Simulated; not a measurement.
**Calculated coordination and ⁴¹K quadrupole coupling for K₃AlH₆**

Cell: a Materials Project structure (computed, not necessarily an observed phase).

```cif
data_K3AlH6
_symmetry_space_group_name_H-M 'P2_1/c'
_symmetry_Int_Tables_number 14
_cell_length_a 5.9751
_cell_length_b 6.0124
_cell_length_c 10.3266
_cell_angle_alpha 90.000
_cell_angle_beta 124.788
_cell_angle_gamma 90.000
loop_
_atom_site_label
_atom_site_type_symbol
_atom_site_symmetry_multiplicity
_atom_site_Wyckoff_symbol
_atom_site_fract_x
_atom_site_fract_y
_atom_site_fract_z
K1 K 2 d 0.5000 0.5000 0.0000
K3 K 4 e 0.2429 0.0283 0.7491
Al Al 2 a 0.0000 0.5000 0.5000
H9 H 4 e 0.1312 0.2618 0.4642
H13 H 4 e 0.7926 0.1711 0.0291
H17 H 4 e 0.2620 0.0195 0.2030
```

One atom of each set is listed.

The numbers come from a DFT calculation (PBE, plane waves and PAW, scalar-relativistic, 420 eV cutoff, Γ-centred 6×5×4 k-points, Fermi–Dirac smearing 0.02 eV).

Q(⁴¹K) = 73.40 mb.

(1) Rank these K sites by |C_Q|, smallest first.
A. K1: 6 H at 2.54–2.56 Å
B. K3: 8 H at 2.70–3.01 Å

Results:

(1) A (0.333 MHz, η = 0.99), B (1.16 MHz, η = 0.84).

Like point charges on the first shell alone (each adding as 1/d³) would give the same order.

Run time: the run behind this (20 atoms in its input) took 25 s on one thread of Intel Xeon 6975P-C (Granite Rapids). Command: `dft run input.yaml --threads 1 --pin off --max-ram 2560MiB --backend cpu --events-out ev --progress --plain --runs-dir out`. The host was shared with other jobs. The program was a development build.
